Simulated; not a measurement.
BeS:

```
CELL_PARAMETERS angstrom
0.00000 2.42500 2.42500
2.42500 0.00000 2.42500
2.42500 2.42500 0.00000
ATOMIC_POSITIONS crystal
S 0.75000 0.75000 0.75000
Be 0.00000 0.00000 0.00000
```

Program: an electronic-structure code. Alike in all runs: task band structure; potentials or basis all-electron LAPW, scalar-relativistic; no spin polarisation; cell as given; k mesh 9 × 9 × 9; smearing fermi-dirac 0.05 eV; basis error allowed 0.001 eV/atom.

Q: Order these runs on this cell by their pressure, lowest first.
A. level r2SCAN; cutoff (eV) 225
B. level PBEsol; cutoff (eV) 225
C. level LDA; cutoff (eV) 226

A: C (-3.2 GPa), B (-0.8 GPa), A (1.2 GPa).

Runs at the PBE level aren't shown here.

Cost: 3 timed runs behind this (inputs of 2 atoms) needed 1.9 to 2.5 s of wall time each, on one thread of AMD EPYC 9B45 (Zen 5). The hosts were shared, so the times are rough. The program was a development build.
